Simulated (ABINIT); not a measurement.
# HfS2 (P-3m1) in ABINIT: notebook, part 2 of 2

ABINIT 10.8.3 (patched build).

## Step 4: Single point, PBE

Contents of run.abi:

```
# Pseudopotentials
pp_dirpath "./"
pseudos "Hf.GGA_PBE-JTH.xml, S.GGA_PBE-JTH.xml"

# Structure
acell 3*1.0
rprim
     6.8779684858     0.0000000000     0.0000000000
    -3.4389842429     5.9564954351     0.0000000000
     0.0000000000     0.0000000000    11.4433545989
ntypat 2
znucl 72 16
natom 3
typat 1 2 2
xcart
     0.0000000000     0.0000000000     0.0000000000
    -0.0000000003     3.9709969569     2.7011803942
     3.4389842432     1.9854984782     8.7421742047

# Plane-wave basis
ecut 653.073270 eV
pawecutdg 46.0
pawxcdev 0

# k points
kptopt 1
ngkpt 8 8 5
nshiftk 1
shiftk 0.0 0.0 0.0

# Exchange and correlation
ixc 11

# Bands and occupations
nband 16
occopt 3
tsmear 0.05 eV

# SCF cycle
nstep 100
tolvrs 1.0e-9

# Output
iomode 3
prtwf 0
prteig 0
prtebands 0
enunit 1
prtden 1
prtvha 1
prtvclmb 1
prtpot 1
```

Potentials or basis: JTH PAW PBE v2.0.

Launch:

```console
> abinit run.abi > log 2>&1
```

run.abo:

```text
.Version 10.8.3 of ABINIT
 Symmetries : space group P-3 m 1 (#164); Bravais hP (primitive hexag.)
================================================================================
 Values of the parameters that define the memory need of the present run
     intxc =       0    ionmov =       0      iscf =      17    lmnmax =      18
     lnmax =       6     mgfft =      54  mpssoang =       3    mqgrid =    3494
     natom =       3  nloc_mem =       2    nspden =       1   nspinor =       1
    nsppol =       1      nsym =      12    n1xccc =       1    ntypat =       2
    occopt =       3   xclevel =       2
       mpw =        2660          nfft =       55296          nkpt =          40
 PAW method is used; the additional fine FFT grid is defined by:
   mgfftf=        72    nfftf =    145800
================================================================================
================================================================================

--------------------------------------------------------------------------------
------------- Echo of variables that govern the present computation ------------
--------------------------------------------------------------------------------
 -outvars: echo values of preprocessed input variables --------
            acell      1.0000000000E+00  1.0000000000E+00  1.0000000000E+00 Bohr
              amu      1.78490000E+02  3.20660000E+01
             ecut      2.40000000E+01 Hartree
           enunit           1
              ixc          11
         kptrlatt        8    0    0      0    8    0      0    0    5
          kptrlen      5.50237479E+01
            natom           3
            nband          16
            ngfft          32      32      54
          ngfftdg          45      45      72
             nkpt          40
            nstep         100
             nsym          12
           ntypat           2
           occopt           3
        pawecutdg      4.60000000E+01 Hartree
         pawxcdev           0
        prtebands           0
           prteig           0
           prtpot           1
         prtvclmb           1
           prtvha           1
            prtwf           0
            rprim      6.8779684858E+00  0.0000000000E+00  0.0000000000E+00
                      -3.4389842429E+00  5.9564954351E+00  0.0000000000E+00
[... 172 lines left out ...]
 Fermi (or HOMO) energy (eV) =   1.76628   Average Vxc (eV)=  -9.57438
 Eigenvalues (   eV  ) for nkpt=  40  k points:
 kpt#   1, nband= 16, wtk=  0.00313, kpt=  0.0000  0.0000  0.0000 (reduced coord)
 -60.85105  -29.49668  -29.38231  -29.38231  -11.82736  -10.17781   -3.36932   -1.57634
  -1.57634    1.09632    1.12010    1.12010    3.20145    3.20145    3.87685    6.70379
 prteigrs : prtvol=0 or 1, do not print more k-points.

--- !EnergyTerms
iteration_state     : {dtset: 1, }
comment             : Components of total free energy in Hartree
kinetic             :  1.41404232659281E+01
hartree             :  1.76005458148240E+01
xc                  : -1.64182926836925E+01
Ewald energy        : -4.65583702365569E+01
psp_core            :  5.08333655764184E+00
local_psp           : -2.89919065214036E+01
PAW spherical_terms : -1.57134623006908E+01
internal            : -7.08577261039498E+01
'-kT*entropy'       : -1.47298592481430E-08
total_energy        : -7.08577261186797E+01
total_energy_eV     : -1.92813695392733E+03
...

--- !EnergyTermsDC
iteration_state     : {dtset: 1, }
comment             : '"Double-counting" decomposition of free energy'
band_energy         : -1.30744416048513E+01
Ewald energy        : -4.65583702365569E+01
psp_core            :  5.08333655764184E+00
xc_dc               : -2.25090442920882E+01
PAW spherical_terms :  6.20079211964531E+00
internal            : -7.08577274562092E+01
'-kT*entropy'       : -1.47298592481430E-08
total_energy_dc     : -7.08577274709391E+01
total_energy_dc_eV  : -1.92813699072418E+03
...

--- !EnergyTermsWithPAWCore
iteration_state     : {dtset: 1, }
comment             : 'Components of total free energy, including PAW core contributions'
Total energy        : -1.58770537056851E+04
Total energy DC     : -1.58770537070374E+04
Total energy (eV)   : -4.32036640833581E+05
Total energy DC (eV): -4.32036640870378E+05
...

 Cartesian components of stress tensor (hartree/bohr^3)
  sigma(1 1)= -4.05753770E-05  sigma(3 2)=  0.00000000E+00
  sigma(2 2)= -4.05753769E-05  sigma(3 1)=  0.00000000E+00
  sigma(3 3)= -6.92014769E-05  sigma(2 1)=  0.00000000E+00

-Cartesian components of stress tensor (GPa)         [Pressure=  1.4745E+00 GPa]
- sigma(1 1)= -1.19376881E+00  sigma(3 2)=  0.00000000E+00
- sigma(2 2)= -1.19376880E+00  sigma(3 1)=  0.00000000E+00
- sigma(3 3)= -2.03597774E+00  sigma(2 1)=  0.00000000E+00

== END DATASET(S) ==============================================================
================================================================================

 -outvars: echo values of variables after computation  --------
            acell      1.0000000000E+00  1.0000000000E+00  1.0000000000E+00 Bohr
           etotal     -7.0857727471E+01
            fcart     -0.0000000000E+00  1.2054717980E-28 -0.0000000000E+00
                       7.8297690044E-29  1.6575237222E-28  3.1851073340E-03
                      -7.8297690044E-29 -2.8629955202E-28 -3.1851073340E-03
            rprim      6.8779684858E+00  0.0000000000E+00  0.0000000000E+00
                      -3.4389842429E+00  5.9564954351E+00  0.0000000000E+00
                       0.0000000000E+00  0.0000000000E+00  1.1443354599E+01
           strten     -4.0575377039E-05 -4.0575376924E-05 -6.9201476876E-05
                       0.0000000000E+00  0.0000000000E+00  0.0000000000E+00
           xangst      0.0000000000E+00  0.0000000000E+00  0.0000000000E+00
                      -6.7347316197E-17  2.1013610926E+00  1.4294031062E+00
                       1.8198320888E+00  1.0506805463E+00  4.6261593597E+00
             xred      0.0000000000E+00  0.0000000000E+00  0.0000000000E+00
                       3.3333333333E-01  6.6666666667E-01  2.3604795000E-01
                       6.6666666667E-01  3.3333333333E-01  7.6395205000E-01
 Calculation completed.
```

What came out:

```yaml
Free_energy: -1928.1370 eV
Pressure: 1.5 GPa
Largest_force: 0.164 eV/Å
Band_gap_on_the_k_mesh: 1.22 eV, indirect (least direct gap 1.93 eV)
Valence_electrons_inside_the_program's_atomic_spheres: Hf 9.40; S 3.61
```

Forces on the atoms (eV/Å):
```
Hf   0.000  0.000  0.000
S    0.000  0.000  0.164
S    0.000  0.000 -0.164
```

Caveat: spin-orbit coupling is left out, which moves the levels of the heavy elements; an odd mesh through Γ misses points on the zone boundary, where band edges often lie; this functional lacks dispersion, which binds the layers, so the pressure and a relaxed spacing across them are unreliable.

## Step 5: Single point, LDA

Edit run.abi of step 4 so:

```diff
@@ -22,3 +22,2 @@
 pawecutdg 46.0
-pawxcdev 0
 
@@ -31,3 +30,3 @@
 # Exchange and correlation
-ixc 11
+ixc 7
```

Launch:

```console
> abinit run.abi > log 2>&1
```

It converged, with:

| Item | Value |
| --- | --- |
| Free energy | -1936.3698 eV |
| Pressure | -4.1 GPa |
| Largest force | 0.233 eV/Å |
| Band gap on the k mesh | 1.06 eV, indirect (least direct gap 1.77 eV) |
| Valence electrons inside the program's atomic spheres | Hf 9.44; S 3.58 |

Forces on the atoms (eV/Å):
```
Hf   0.000  0.000  0.000
S    0.000  0.000 -0.233
S    0.000  0.000  0.233
```

Stress tensor (GPa, compression positive):
```
-4.62  0.00  0.00
 0.00 -4.62  0.00
 0.00  0.00 -2.93
```

Levels at points of the mesh, in eV from the valence-band top:
```tsv
k point	band 8	band 9	band 10	band 11	band 12	band 13	band 14	band 15	band 16
(0.00, 0.00, 0.00)	-2.77	-2.77	-0.07	-0.03	-0.03	1.87	1.87	2.53	5.19
(0.50, 0.00, 0.00)	-2.86	-2.46	-2.43	-1.78	-1.24	1.19	3.89	3.89	6.16
```

Caveat: the PAW data sets were made with another functional, which shifts forces and pressure a little; spin-orbit coupling is left out, which moves the levels of the heavy elements; an odd mesh through Γ misses points on the zone boundary, where band edges often lie.

## Step 6: Summary

| level | potentials or basis | k mesh | cutoff (eV) | smearing | most SCF steps | fine-grid cutoff | gap on the mesh (eV) | pressure (GPa) | largest force (eV/Å) |
| --- | --- | --- | --- | --- | --- | --- | --- | --- | --- |
| PBE | SPMS NC PBE v1.0 | 6 × 6 × 4 | 490 | fixed | - | - | 1.24 | 1.6 | 0.19 |
| PBE0 | SPMS NC PBE v1.0 | 6 × 6 × 4 | 490 | fixed | 60 | - | 2.80 | 0.5 | - |
| PBE | JTH PAW PBE v2.0 | 8 × 8 × 5 | 653 | fermi-dirac 0.05 eV | - | 1251.72 eV | 1.22 | 1.5 | 0.16 |
| LDA | JTH PAW PBE v2.0 | 8 × 8 × 5 | 653 | fermi-dirac 0.05 eV | - | 1251.72 eV | 1.06 | -4.1 | 0.23 |

Alike in all rows: task single point; no spin polarisation; cell as given.

Caveats: spin-orbit coupling is left out, which moves the levels of the heavy elements; this functional lacks dispersion, which binds the layers, so the pressure and a relaxed spacing across them are unreliable (some runs); an odd mesh through Γ misses points on the zone boundary, where band edges often lie (some runs); the potentials were made for another functional, which shifts forces and pressure (some runs); the PAW data sets were made with another functional, which shifts forces and pressure a little (some runs).

Absolute energies hang on the potentials; compare differences alone.

## Step 7: How close it comes

Step 2. Against the measured gap of HfS2, 1.96 eV (indirect; quoted in “Stress-Tuned Optical Transitions in Layered 1T-MX2 (M= Hf, Zr, Sn; X= S, Se) Crystals”, 2022, arxiv:2210.12074), the calculated 1.24 eV is off by -0.72 eV. Spin-orbit coupling on Hf is left out. The value is that of PBE on a finite k mesh, which can miss the band edges, without temperature or zero-point motion. Semilocal functionals fall short of measured gaps as a rule. The cell is a database's relaxed one, not the measured one, which moves gaps too.

Step 3. Against the measured gap of HfS2, 1.96 eV (indirect; quoted in “Stress-Tuned Optical Transitions in Layered 1T-MX2 (M= Hf, Zr, Sn; X= S, Se) Crystals”, 2022, arxiv:2210.12074), the calculated 2.80 eV is off by +0.84 eV. Spin-orbit coupling on Hf is left out. The value is that of PBE0 on a finite k mesh, which can miss the band edges, without temperature or zero-point motion. The cell is a database's relaxed one, not the measured one, which moves gaps too.

Step 4. The gap isn't set beside the measured one, since this odd mesh misses points on the zone boundary.

Step 5. The gap isn't set beside the measured one, since this odd mesh misses points on the zone boundary.
